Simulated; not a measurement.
# Si under changes of volume

One of the cells (20.165 Å³/atom); the others are scaled copies at fixed shape and fractional positions:

```
Si
1.0
     0.00000    2.72185    2.72185
     2.72185    0.00000    2.72185
     2.72185    2.72185    0.00000
Si
2
Cartesian
  2.7219 2.7219 2.7219
  4.0828 4.0828 4.0828
```

```yaml
Program: an electronic-structure code
Functional: revPBE
Dispersion: D4
Potentials_or_basis: built-in PAW
Cutoff: "420 eV (not typed: the program's choice for these potentials)"
k_mesh: 8 × 8 × 8
Occupations: fermi-dirac, width 0.05 eV
Spin: no spin polarisation
```

| volume (Å³/atom) | energy over the lowest point (meV/atom) | pressure (GPa) | gap on the mesh (eV) |
| --- | --- | --- | --- |
| 18.955 | 7.16 | 3.7 | 0.55 |
| 19.358 | 0.87 | 1.4 | 0.59 |
| 19.761 | 0.00 | -0.7 | 0.63 |
| 20.165 | 3.96 | -2.5 | 0.67 |
| 20.568 | 12.19 | -4.0 | 0.70 |
| 20.971 | ? | ? | ? |
| 21.375 | 39.36 | -6.6 | 0.76 |

Q: What does the run at 20.971 Å³/atom give?

A: Energy over the lowest point 24.17 meV/atom; pressure -5.4 GPa; gap on the mesh 0.73 eV.

Worked out: A Birch-Murnaghan fit of order 3 (a polynomial in V^(-2/3)) to the other rows has its minimum at 19.63 Å³/atom with B0 = V·E''(V) = 97 GPa and B' = 5.2. It gives 24.11 meV/atom at 20.971 Å³/atom, against the run's 24.17, and -dE/dV = -5.4 GPa, against -5.4. A straight line through the other rows of the gap, of slope 1.76 eV per unit of ln V, gives 0.73 eV, against the run's 0.73.

Energies are extrapolated to zero smearing.

Caveats: the PAW data sets come from PBE, with cores solved anew for the run's functional, which leaves a small shift of forces and pressure.

A mesh can miss the band edges.

Run times: 7 timed runs behind this (revPBE+D4 single point; inputs of 2 atoms) took 0.94 to 1.6 s of wall time each (median 1.1 s), on 2 threads of Intel Xeon at 2.7 GHz. Launch command: `dft run input.yaml --threads 2 --pin off --max-ram 5120MiB --backend cpu --events-out ev --progress --plain --runs-dir out`. The hosts were shared with other jobs. The program was a development build.
